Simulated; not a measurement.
input.yaml

```yaml
crystal:
  lattice:
    - [2.5064382241, 0.0, 0.0]
    - [-1.253219112, 2.1706391751, 0.0]
    - [0.0, 0.0, 32.2336900623]
  atoms:
    - { symbol: B, position: [0.6666666667, 0.3333333333, 0.2636992533] }
    - { symbol: "N", position: [0.3333333333, 0.6666666667, 0.2636992533] }
    - { symbol: B, position: [0.3333333333, 0.6666666667, 0.3663379059] }
    - { symbol: "N", position: [0.6666666667, 0.3333333333, 0.3663379059] }
    - { symbol: B, position: [0.6666666667, 0.3333333333, 0.4689765584] }
    - { symbol: "N", position: [0.3333333333, 0.6666666667, 0.4689765584] }
    - { symbol: B, position: [0.3333333333, 0.6666666667, 0.571615211] }
    - { symbol: "N", position: [0.6666666667, 0.3333333333, 0.571615211] }
    - { symbol: B, position: [0.6666666667, 0.3333333333, 0.6742538636] }
    - { symbol: "N", position: [0.3333333333, 0.6666666667, 0.6742538636] }
    - { symbol: O, position: [0.6666666667, 0.3333333333, 0.8241692565], spin: 2.0 }
basis:
  ecutwfc: 420
kpoints:
  mp_grid: { grid: [12, 12, 1] }
hamiltonian:
  xc: pbe
  dispersion: d3bj
scf:
  occupations: { method: gaussian, width: 0.05 }
output:
  forces: true
  stress: true
  eigenvalues: true
  populations: true
  write_density: true
  write_potential: true
  elf: true
  volumetric_format: npy
magnetization:
  spin_polarized: true
efield:
  axis: 3
  dipole_correction: true
  ramp_width: 0.04
```

Launched with
```bash
dft run input.yaml --threads 2 --pin off --max-ram 5120MiB --backend cpu --events-out ev --progress --plain --runs-dir out
```

Theory: DFT PBE+D3(BJ), scalar-relativistic, plane waves, PAW.

Abridged output:

```
Pseudopotentials: kind: paw
Pseudopotential: B, paw, valence charge 3, recommended cutoff 420 eV (normal)
Pseudopotential: N, paw, valence charge 5, recommended cutoff 420 eV (normal)
Pseudopotential: O, paw, valence charge 6, recommended cutoff 420 eV (normal)
Functional definition: PBE
Crystal: 11 atoms, lattice volume = 175.370 Å³
Basis set: ecut = 420 eV, 3389 PW (Γ), exchange–correlation on 36×36×432 points (8 copies of the dense FFT grid, shifted against one another)
Bands: 35, of which v1, the nominal top of the filled ones, is band 23 counted from 1 (22 counted from 0)
Symmetry: 6 space group operations
k-points: 19 of 144 (time reversal used)
Starting moments: Σ|m| = 2 μB on 1 of 11 sites
Initial wavefunctions: pseudopotential atomic-orbital guess
Functional: x = pbe(κ = 0.804, μ = 0.21951497), c = pbe(β = 0.06672455)
SCF iter   1: F=—  HF=-3284.412590 eV  |F-HF|=—  |Δ(HF+E_count)|=         —  Δρ=6.00e-2 (↑5.99e-2 ↓6.00e-2) dr2=2.49e1  dr2_m=6.10e-2  M=2.000 μB ∫|m|=2.003 μB  β_m=1.00  ethr=3.10e-3  p=0.000 e·Å  D=1.57e-6 V/Å  ΔV_dip= 0.00 eV  dr2_dipole=2.45e-5  V_vac-E_F(+/−)=7.85/7.85 eV  ⟨swp⟩=7.9  Hψ=6816  notcnv=0  defer=8
efield: sawtooth ramp at fractional position 0.0239 (placed from the atoms, in the widest stretch of the axis that holds none; the zero of the levels goes with the place), width 0.0400; the density the first Hamiltonian is built on has a dipole p = 0.000 e·Å; the dipole correction subtracts the counter field D = 1.57e-6 V/Å, which shifts the + side's vacuum level by  0.00 eV against the − side's; the planar-averaged density in the ramp window peaks in size at 1.7e-6 e/Å³
spin=Collinear: Resta preconditioning applied to the charge; magnetization (m = ρ↑ − ρ↓) channel mixes plain (no charge-response kernel on spin).
SCF iter   2: F=—  HF=-3278.024429 eV  |F-HF|=—  |Δ(HF+E_count)|=    6.39e0  Δρ=3.04e-2 (↑3.04e-2 ↓3.04e-2) dr2=6.41e0  dr2_m=3.10e-3  M=2.000 μB ∫|m|=2.004 μB  β_m=1.00  ethr=3.10e-3  p=-0.002 e·Å  D=-1.95e-3 V/Å  ΔV_dip=0.06 eV  dr2_dipole=3.29e-5  V_vac-E_F(+/−)=7.70/7.64 eV  ⟨swp⟩=3.0  Hψ=2923  notcnv=0  defer=208  κ⁻¹=1.0e0(r=1)
SCF iter   3: F=—  HF=-3276.135081 eV  |F-HF|=—  |Δ(HF+E_count)|=    1.89e0  Δρ=1.97e-2 (↑1.59e-2 ↓1.97e-2) dr2=5.89e0  dr2_m=5.15e-2  M=1.735 μB ∫|m|=1.749 μB  β_m=0.30  ethr=3.10e-3  p=-0.003 e·Å  D=-2.99e-3 V/Å  ΔV_dip=0.10 eV  dr2_dipole=4.15e0  V_vac-E_F(+/−)=7.27/7.17 eV  ⟨swp⟩=3.4  Hψ=2944  notcnv=0  defer=196  κ⁻¹=2.4e-1(r=2)
SCF iter   4: F=—  HF=-3276.082020 eV  |F-HF|=—  |Δ(HF+E_count)|=   5.31e-2  Δρ=1.47e-2 (↑1.45e-2 ↓1.47e-2) dr2=1.02e0  dr2_m=9.79e-3  M=2.000 μB ∫|m|=2.004 μB  β_m=1.00  ethr=3.10e-3  p=-0.054 e·Å  D=-5.54e-2 V/Å  ΔV_dip=1.79 eV  dr2_dipole=7.59e-3  V_vac-E_F(+/−)=7.71/5.93 eV  ⟨swp⟩=1.8  Hψ=1715  notcnv=0  defer=211  κ⁻¹=5.6e-3(r=3)
SCF iter   5: F=—  HF=-3275.800091 eV  |F-HF|=—  |Δ(HF+E_count)|=   2.82e-1  Δρ=2.30e-3 (↑2.23e-3 ↓2.30e-3) dr2=7.82e-2  dr2_m=1.80e-5  M=2.000 μB ∫|m|=2.005 μB  β_m=1.00  ethr=2.23e-3  p=-0.136 e·Å  D=-1.40e-1 V/Å  ΔV_dip=4.51 eV  dr2_dipole=4.68e-2  V_vac-E_F(+/−)=7.60/3.09 eV  ⟨swp⟩=4.1  Hψ=2778  notcnv=0  defer=216  κ⁻¹=1.3e-5(r=4)
SCF iter   6: F=—  HF=-3275.813776 eV  |F-HF|=—  |Δ(HF+E_count)|=   1.37e-2  Δρ=1.34e-3 (↑1.27e-3 ↓1.34e-3) dr2=5.63e-2  dr2_m=1.31e-5  M=2.000 μB ∫|m|=2.005 μB  β_m=1.20  ethr=1.70e-4  p=-0.135 e·Å  D=-1.39e-1 V/Å  ΔV_dip=4.49 eV  dr2_dipole=4.10e-2  V_vac-E_F(+/−)=7.61/3.12 eV  ⟨swp⟩=2.4  Hψ=1856  notcnv=0  defer=215
Mixer restart at iter 6: flushing history
spin-set hold released at iteration 6 (site moments contracting): the magnetisation degrees of freedom join the quasi-Newton model from the next iteration; the mixer history was flushed
SCF iter   7: F=—  HF=-3275.793097 eV  |F-HF|=—  |Δ(HF+E_count)|=   2.07e-2  Δρ=8.87e-4 (↑8.59e-4 ↓8.87e-4) dr2=2.34e-2  dr2_m=1.33e-5  M=2.000 μB ∫|m|=2.005 μB  β_m=1.20  ethr=1.22e-4  p=-0.090 e·Å  D=-9.30e-2 V/Å  ΔV_dip=3.00 eV  dr2_dipole=1.57e-2  V_vac-E_F(+/−)=7.58/4.58 eV  ⟨swp⟩=3.9  Hψ=1699  notcnv=0  defer=214  κ⁻¹=1.0e0(r=1)
density mixer auto → broyden: gapped, with many states about μ (density of states about μ 0.29 of a free-electron gas's, 22 screened modes)
SCF iter   8: F=—  HF=-3276.056820 eV  |F-HF|=—  |Δ(HF+E_count)|=   2.64e-1  Δρ=2.82e-2 (↑6.34e-3 ↓2.82e-2) dr2=2.34e1  dr2_m=3.01e-1  M=1.421 μB ∫|m|=1.459 μB  β_m=1.20  ethr=5.09e-5  p=-0.021 e·Å  D=-2.21e-2 V/Å  ΔV_dip=0.71 eV  dr2_dipole=1.88e1  V_vac-E_F(+/−)=6.81/6.10 eV  ⟨swp⟩=4.8  Hψ=2771  notcnv=0  defer=188  κ⁻¹=5.4e-5(r=2)
SCF iter   9: F=—  HF=-3275.795769 eV  |F-HF|=—  |Δ(HF+E_count)|=   2.61e-1  Δρ=9.86e-4 (↑6.31e-4 ↓9.86e-4) dr2=2.24e-2  dr2_m=3.39e-4  M=2.000 μB ∫|m|=2.004 μB  β_m=1.20  ethr=5.09e-5  p=-0.090 e·Å  D=-9.27e-2 V/Å  ΔV_dip=2.99 eV  dr2_dipole=1.60e-2  V_vac-E_F(+/−)=7.58/4.59 eV  ⟨swp⟩=4.3  Hψ=2413  notcnv=0  defer=195  κ⁻¹=2.7e-6(r=3)
SCF iter  10: F=—  HF=-3275.797852 eV  |F-HF|=—  |Δ(HF+E_count)|=   2.08e-3  Δρ=7.93e-4 (↑3.27e-4 ↓7.93e-4) dr2=2.21e-2  dr2_m=1.80e-4  M=2.000 μB ∫|m|=2.004 μB  β_m=1.20  ethr=4.86e-5  p=-0.091 e·Å  D=-9.35e-2 V/Å  ΔV_dip=3.02 eV  dr2_dipole=1.72e-2  V_vac-E_F(+/−)=7.55/4.54 eV  ⟨swp⟩=1.1  Hψ=1636  notcnv=0  defer=195  κ⁻¹=1.9e-6(r=4)
   ...
SCF iter  23: F=—  HF=-3275.790738 eV  |F-HF|=—  |Δ(HF+E_count)|=   4.15e-5  Δρ=2.24e-5 (↑1.67e-5 ↓2.24e-5) dr2=3.92e-5  dr2_m=8.07e-8  M=1.984 μB ∫|m|=1.989 μB  β_m=1.20  ethr=5.07e-8  p=-0.053 e·Å  D=-5.48e-2 V/Å  ΔV_dip=1.77 eV  dr2_dipole=3.95e-5  V_vac-E_F(+/−)=7.49/5.73 eV  ⟨swp⟩=1.1  Hψ=1204  notcnv=0  defer=186  κ⁻¹=1.7e-6(r=8)
SCF iter  24: F=—  HF=-3275.790725 eV  |F-HF|=—  |Δ(HF+E_count)|=   1.27e-5  Δρ=6.10e-6 (↑5.31e-6 ↓6.10e-6) dr2=2.10e-6  dr2_m=1.93e-9  M=1.984 μB ∫|m|=1.989 μB  β_m=1.20  ethr=5.07e-8  p=-0.052 e·Å  D=-5.38e-2 V/Å  ΔV_dip=1.73 eV  dr2_dipole=6.09e-7  V_vac-E_F(+/−)=7.49/5.76 eV  ⟨swp⟩=1.8  Hψ=1217  notcnv=0  defer=186  κ⁻¹=1.5e-6(r=8)
SCF iter  25: F=—  HF=-3275.790725 eV  |F-HF|=—  |Δ(HF+E_count)|=   2.12e-8  Δρ=4.28e-6 (↑4.13e-6 ↓4.28e-6) dr2=1.96e-6  dr2_m=2.51e-9  M=1.984 μB ∫|m|=1.989 μB  β_m=1.20  ethr=4.56e-9  p=-0.052 e·Å  D=-5.38e-2 V/Å  ΔV_dip=1.73 eV  dr2_dipole=1.98e-6  V_vac-E_F(+/−)=7.49/5.76 eV  ⟨swp⟩=1.7  Hψ=1273  notcnv=0  defer=186  κ⁻¹=1.4e-7(r=8)
SCF iter  26: F=—  HF=-3275.790726 eV  |F-HF|=—  |Δ(HF+E_count)|=   3.71e-7  Δρ=1.04e-5 (↑6.09e-6 ↓1.04e-5) dr2=6.57e-6  dr2_m=2.58e-8  M=1.984 μB ∫|m|=1.989 μB  β_m=1.20  ethr=4.25e-9  p=-0.052 e·Å  D=-5.34e-2 V/Å  ΔV_dip=1.72 eV  dr2_dipole=5.73e-6  V_vac-E_F(+/−)=7.49/5.77 eV  ⟨swp⟩=2.1  Hψ=1420  notcnv=0  defer=186  κ⁻¹=6.5e-7(r=8)
SCF iter  27: F=—  HF=-3275.790725 eV  |F-HF|=—  |Δ(HF+E_count)|=   8.62e-7  Δρ=1.72e-6 (↑1.29e-6 ↓1.72e-6) dr2=1.14e-7  dr2_m=6.69e-10  M=1.984 μB ∫|m|=1.989 μB  β_m=1.20  ethr=4.25e-9  p=-0.052 e·Å  D=-5.36e-2 V/Å  ΔV_dip=1.73 eV  dr2_dipole=1.29e-7  V_vac-E_F(+/−)=7.49/5.76 eV  ⟨swp⟩=1.8  Hψ=1203  notcnv=0  defer=186  κ⁻¹=8.9e-6(r=8)
SCF iter  28: F=-3275.790725 eV  HF=-3275.790725 eV  |F-HF|=6.98e-8  |Δ(HF+E_count)|=   4.15e-8  Δρ=9.82e-7 (↑8.01e-7 ↓9.82e-7) dr2=4.00e-8  dr2_m=2.10e-10  M=1.984 μB ∫|m|=1.989 μB  β_m=1.20  ethr=2.17e-10  p=-0.052 e·Å  D=-5.35e-2 V/Å  ΔV_dip=1.73 eV  dr2_dipole=3.16e-8  V_vac-E_F(+/−)=7.49/5.77 eV  ⟨swp⟩=25.2  Hψ=12333  notcnv=0  κ⁻¹=1.4e-5(r=8)
SCF iter  29: F=-3275.790725 eV  HF=-3275.790725 eV  |F-HF|=8.90e-8  |Δ(HF+E_count)|=  5.79e-10  Δρ=8.16e-7 (↑7.71e-7 ↓8.16e-7) dr2=4.44e-8  dr2_m=6.76e-11  M=1.984 μB ∫|m|=1.989 μB  β_m=1.00  ethr=8.69e-11  p=-0.052 e·Å  D=-5.35e-2 V/Å  ΔV_dip=1.73 eV  dr2_dipole=4.80e-8  V_vac-E_F(+/−)=7.49/5.77 eV  ⟨swp⟩=7.7  Hψ=7349  notcnv=0
Mixer restart at iter 29: flushing history
SCF iter  30: F=-3275.790712 eV  HF=-3275.790726 eV  |F-HF|=1.33e-5  |Δ(HF+E_count)|=   9.20e-7  Δρ=1.29e-5 (↑4.13e-6 ↓1.29e-5) dr2=6.59e-6  dr2_m=5.73e-8  M=1.984 μB ∫|m|=1.989 μB  β_m=1.00  ethr=8.69e-11  p=-0.052 e·Å  D=-5.38e-2 V/Å  ΔV_dip=1.74 eV  dr2_dipole=6.86e-6  V_vac-E_F(+/−)=7.49/5.76 eV  ⟨swp⟩=3.1  Hψ=2219  notcnv=0  κ⁻¹=1.0e0(r=1)
SCF iter  31: F=-3275.790722 eV  HF=-3275.790725 eV  |F-HF|=2.97e-6  |Δ(HF+E_count)|=   7.38e-7  Δρ=1.06e-5 (↑5.92e-6 ↓1.06e-5) dr2=2.92e-6  dr2_m=2.76e-8  M=1.984 μB ∫|m|=1.989 μB  β_m=1.00  ethr=8.69e-11  p=-0.052 e·Å  D=-5.36e-2 V/Å  ΔV_dip=1.73 eV  dr2_dipole=1.24e-7  V_vac-E_F(+/−)=7.49/5.76 eV  ⟨swp⟩=2.8  Hψ=2140  notcnv=0  κ⁻¹=3.3e-2(r=2)
SCF iter  32: F=-3275.790725 eV  HF=-3275.790725 eV  |F-HF|=6.87e-9  |Δ(HF+E_count)|=   1.86e-7  Δρ=4.33e-7 (↑4.08e-7 ↓4.33e-7) dr2=5.89e-9  dr2_m=9.76e-12  M=1.984 μB ∫|m|=1.989 μB  ethr=8.69e-11  p=-0.052 e·Å  D=-5.36e-2 V/Å  ΔV_dip=1.73 eV  dr2_dipole=1.26e-9  V_vac-E_F(+/−)=7.49/5.76 eV  ⟨swp⟩=8.1  Hψ=8012  notcnv=0
SCF 1 converged in 32 iterations: F = -3275.790725 eV  dr2 = 5.89e-9
WARN: The output density's exchange-correlation potential varies sharply where the density is thin. Do not read a vacuum level from v_tot or v_xc, or from such a field of the output density. On a cell that repeats whose density bears no net charge and no dipole along the vacuum's axis use v_es (v_loc + v_h of the components); under efield.dipole_correction with no amplitude use v_es + v_field, which holds any external_charges[].barrier, or the levels of the report's work_function block, which leave it out; under a non-zero efield.amplitude the vacuum is tilted and has no level; on a cell that repeats and bears such a dipole with no correction it is tilted too, and efield.dipole_correction wi ...
this state was not tested for a lower state beside it, because the mixer in use, unlike msr1, does not test its closes by its own steps (another_mixer; see scf.mixing.algorithm and scf.lower_state_search)
SCF converged after 32 iterations
an eigenvalue changed by more than its tolerance at an iteration that met the thresholds in force, so the SCF went on 2 times, its first undamped step at iteration 29: the last check found none over its tolerance
Magnetization: 1.9841 μB (23.9921 up, 22.0079 down)
Absolute magnetization: 1.9890 μB (∫|ρ↑−ρ↓|, with the PAW one-centre terms)
Spin contamination: 0.0112 ħ² per cell (⟨S²⟩ above its minimum at these occupations)
Per-site moments (μB) at R_I (Å): [(2.08738575e-8, 0.59692577), (-1.13015757e-7, 0.59692577), (9.74561017e-8, 0.59692577), (-8.92670630e-8, 0.59692577), (-1.25973829e-7, 0.59692577), (1.25196446e-7, 0.59692577), (-7.97635271e-8, 0.59692577), (9.27418028e-7, 0.59692577), (-2.39242609e-6, 0.59692577), (-5.45414042e-6, 0.59692577), (1.91124344, 1.03390576)]
Free energy (F): -3275.790725 eV
Harris-Foulkes:  -3275.790725 eV  (|F-HF|=6.87e-9)
Internal energy: -3275.790009 eV  (E = F + TS)
E sigma→0 (E₀):  -3275.790367 eV
Entropy (-TS):   -0.000716 eV (-0.065 meV/atom)
Fermi energy:    -0.275793 eV
Dipole field:    D = -0.053511 V/Å  (p = -0.051861 e·Å, saw-weighted, corrected)
Work function:   Φ+ = 7.4905 eV   Φ− = 5.7656 eV
Levels:          The Fermi level and band energies are counted from a zero that moves with the ramp; work functions are not
--- Per-component energies (eV) ---
  E_band       = -341.592829
  E_kinetic    = 1080.693751
  E_local      = -29508.849390  (includes V_loc(G=0)·N_el)
  E_nonlocal   = 339.096960
  E_hartree    = 14279.490870
  E_xc         = -530.794862
  E_vxc        = -660.609631  (∫ρ·V_xc dr)
  E_paw        = -1190.899235  (= ΣΔE_a)
  E_vpaw       = -148.642094  (= ΣTr[D̂ρ^β])
  E_aug_tail   = 0.002670  (compensation charges beyond the density's cutoff)
  E_efield     = 0.001388  (sawtooth field / dipole correction)
  E_vefield    = -2.268703  (∫n·V_field dr)
  E_ewald      = 12256.784770
  E_disp       = -1.316932  (pairwise vdW)
  E_smearing   = -0.000716  (= −TS)
--- Forces (eV/Å), atoms counted from 1 ---
  atom   1  B      0.00000000     0.00000000     0.02183774
  atom   2  N      0.00000000     0.00000000    -0.02925312
  atom   3  B      0.00000000     0.00000000     0.00540788
  atom   4  N      0.00000000     0.00000000     0.00068396
  atom   5  B      0.00000000     0.00000000     0.00450079
  atom   6  N      0.00000000     0.00000000    -0.00420421
  atom   7  B      0.00000000     0.00000000     0.00278810
  atom   8  N      0.00000000     0.00000000    -0.01038342
  atom   9  B      0.00000000     0.00000000     0.05867379
  atom  10  N      0.00000000     0.00000000    -0.03241600
  atom  11  O      0.00000000     0.00000000    -0.01761214
--- Stress (GPa, compression-positive) ---
       -0.545314       0.000000       0.000000
        0.000000      -0.545314       0.000000
        0.000000       0.000000      -0.028569
  P = ⅓ Tr σ = -0.3731 GPa (-3.731 kbar)
--- Band table (eV; the first three rows and the last of 38) ---
  k-point 0 ↑: bands = ["-19.2269", "-18.1230", "-18.0506", "-17.9696", "-17.8968", "-17.8339", "-6.4453", "-6.0795", "-5.5665", "-5.0113", "-4.5765", "-4.2128", "-1.6991", "-1.6991", "-1.6823", "-1.6823", "-1.6722", "-1.6722", "-1.6487", "-1.6487", "-1.5924", "-1.5924", "-1.2076", "-1.2076", "4.6206", "5.0801", "5.6867", "6.4126", "6.7116", "7.2162", "7.9366", "8.7729", "9.2692", "10.2004", "10.7661"]
  k-point 1 ↑: bands = ["-19.1452", "-17.9878", "-17.9162", "-17.8363", "-17.7647", "-17.7023", "-6.2599", "-5.8972", "-5.3887", "-4.8386", "-4.4080", "-4.1408", "-2.2565", "-2.2394", "-2.2314", "-2.2067", "-2.1501", "-1.9586", "-1.9407", "-1.9289", "-1.9062", "-1.8495", "-1.4872", "-1.2602", "4.8507", "5.3146", "5.9090", "6.6290", "6.9278", "7.4070", "8.1139", "8.9314", "9.3475", "10.3012", "10.7997"]
  k-point 2 ↑: bands = ["-18.9140", "-17.5892", "-17.5202", "-17.4438", "-17.3762", "-17.3150", "-5.7114", "-5.3600", "-4.8690", "-4.3399", "-3.9478", "-3.9149", "-3.6660", "-3.6393", "-3.6297", "-3.6047", "-3.5498", "-2.5903", "-2.5699", "-2.5551", "-2.5339", "-2.4762", "-2.2201", "-1.4019", "5.5018", "5.9547", "6.5042", "7.2185", "7.5259", "7.9333", "8.4516", "9.1743", "9.4364", "10.4435", "10.6219"]
  k-point 18 ↓: bands = ["-14.3497", "-14.3407", "-14.3403", "-14.3112", "-14.2502", "-14.0811", "-8.3094", "-8.2625", "-8.2148", "-8.1789", "-8.1208", "-7.5176", "-7.5094", "-7.5051", "-7.4789", "-7.4089", "-1.0013", "-1.0013", "-0.4270", "-0.4214", "-0.3698", "-0.3660", "-0.2715", "0.7354", "4.3087", "4.3342", "4.4109", "4.4526", "4.5227", "10.5801", "11.0637", "11.8054", "12.7302", "12.9246", "12.9890"]
--- Löwdin populations: 11 sites ---
  site symbol q [e]    m [muB]
     0      B      2.5898     0.0000
     1      N      5.3447     0.0000
     2      B      2.6041     0.0000
     3      N      5.3384     0.0000
     4      B      2.6040     0.0000
     5      N      5.3381     0.0000
     6      B      2.6041     0.0000
     7      N      5.3384     0.0000
     8      B      2.5829    -0.0001
     9      N      5.3360     0.0000
    10      O      6.0099     1.9843
  spilling = 0.006733 (of n_electrons = 46.000000)
```

The run converged.

It took 23 s on 2 threads of AMD EPYC 7R43 64-Core Processor (Zen 3) (shared host), peak memory 0.56 GiB.